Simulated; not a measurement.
Starting structure, 1 SiF4 a cell, upright, over a top P site (InP, Fm-3m (No. 225), (1 0 0) face):

```yaml
crystal:
  lattice:
    - [7.73375, 0.00000, 0.00000]
    - [0.00000, 7.73375, 0.00000]
    - [0.00000, 0.00000, 25.28148]
  atoms:
    - { symbol: In, position: [0.25000, 0.25000, 0.31644] }
    - { symbol: In, position: [0.25000, 0.75000, 0.31644] }
    - { symbol: In, position: [0.75000, 0.25000, 0.31644] }
    - { symbol: In, position: [0.75000, 0.75000, 0.31644] }
    - { symbol: P, position: [0.50000, 0.50000, 0.31644] }
    - { symbol: P, position: [0.50000, 0.00000, 0.31644] }
    - { symbol: P, position: [0.00000, 0.50000, 0.31644] }
    - { symbol: P, position: [0.00000, 0.00000, 0.31644] }
    - { symbol: In, position: [0.50000, 0.50000, 0.42570] }
    - { symbol: In, position: [0.50000, 0.00000, 0.42570] }
    - { symbol: In, position: [0.00000, 0.50000, 0.42570] }
    - { symbol: In, position: [0.00000, 0.00000, 0.42570] }
    - { symbol: P, position: [0.75000, 0.75000, 0.42403] }
    - { symbol: P, position: [0.75000, 0.25000, 0.42403] }
    - { symbol: P, position: [0.25000, 0.75000, 0.42403] }
    - { symbol: P, position: [0.25000, 0.25000, 0.42403] }
    - { symbol: In, position: [0.75000, 0.75000, 0.53076] }
    - { symbol: In, position: [0.75000, 0.25000, 0.53076] }
    - { symbol: In, position: [0.25000, 0.75000, 0.53076] }
    - { symbol: In, position: [0.25000, 0.25000, 0.53076] }
    - { symbol: P, position: [0.00000, 0.00000, 0.53539] }
    - { symbol: P, position: [0.00000, 0.50000, 0.53539] }
    - { symbol: P, position: [0.50000, 0.00000, 0.53539] }
    - { symbol: P, position: [0.50000, 0.50000, 0.53539] }
    - { symbol: Si, position: [0.97645, 0.83593, 0.66776] }
    - { symbol: F, position: [0.81239, 0.85948, 0.70362] }
    - { symbol: F, position: [0.14052, 0.81239, 0.70362] }
    - { symbol: F, position: [0.00000, 0.00000, 0.63191] }
    - { symbol: F, position: [0.95291, 0.67185, 0.63191] }
```

Computed with DFT PBE+D3(BJ), scalar-relativistic, plane waves, PAW. Plane waves to 420 eV, a k mesh through Γ of 3×3×1 on the computed 29-atom cell and Gaussian smearing (0.10 eV); no spin polarisation. A dipole correction removes the field between periodic images along c.

Atoms 1, 2, 3, 4, 5, 6, 7, 8 (counted from 1) are held. The cell is fixed. Force threshold 0.04 eV/Å.

```csv
step,E − E_final (eV),largest force (eV/Å)
1,0.795,1.542
2,0.341,0.373
3,0.237,0.190
4,0.166,0.142
5,0.130,0.079
6,0.109,0.064
7,0.100,0.119
8,0.096,0.067
9,0.092,0.133
10,0.092,0.357
11,0.086,0.042
12,0.080,0.041
13,0.073,0.168
14,0.064,0.341
15,0.051,0.358
16,0.035,0.256
17,0.022,0.245
18,0.013,0.300
19,0.007,0.297
20,0.003,0.016
21,0.003,0.016
22,0.002,0.029
23,0.001,0.036
24,0.000,0.049
25,0.000,0.031
26,0.000,0.030
```

(1) What is the final structure?

The end is the local minimum or symmetric point that this start leads to. The slab is only 5.5 Å thick, so the energy isn't converged with thickness.

Spin polarisation was left out, and a magnetic state may lie lower.

Results:

(1)
```xyz
29
Lattice="7.7337 0.0000 0.0000 0.0000 7.7337 0.0000 0.0000 0.0000 25.2815" Properties=species:S:1:pos:R:3 pbc="T T T"
In    1.9334    1.9334    8.0000
In    1.9334    5.8003    8.0000
In    5.8003    1.9334    8.0000
In    5.8003    5.8003    8.0000
P     3.8669    3.8669    8.0000
P     3.8669    0.0000    8.0000
P     0.0000    3.8669    8.0000
P     0.0000    0.0000    8.0000
In    3.8660    3.8653   10.7626
In    3.8682    0.0005   10.7666
In    0.0011    3.8673   10.7672
In   -0.0004   -0.0010   10.7516
P     5.8005    5.7993   10.7133
P     5.8015    1.9340   10.7224
P     1.9346    5.8004   10.7223
P     1.9329    1.9323   10.7215
In    5.7955    5.7947   13.4138
In    5.8017    1.9352   13.4246
In    1.9359    5.8007   13.4242
In    1.9315    1.9310   13.4190
P     0.0028   -0.0008   13.5184
P    -0.0046    3.8716   13.5381
P     3.8746   -0.0033   13.5370
P     3.8621    3.8634   13.5345
Si   -0.3397   -0.3432   17.2055
F    -0.4428   -0.4478   18.7777
F     1.1391   -0.6931   16.7804
F    -0.7144    1.1296   16.7796
F    -1.3560   -1.3777   16.5766
```

The reference crystal is the rock-salt form of InP, which isn't its usual structure.

Cost: 1 run of about 39 core-minutes, on Intel Xeon 6975P-C (Granite Rapids) (shared hosts).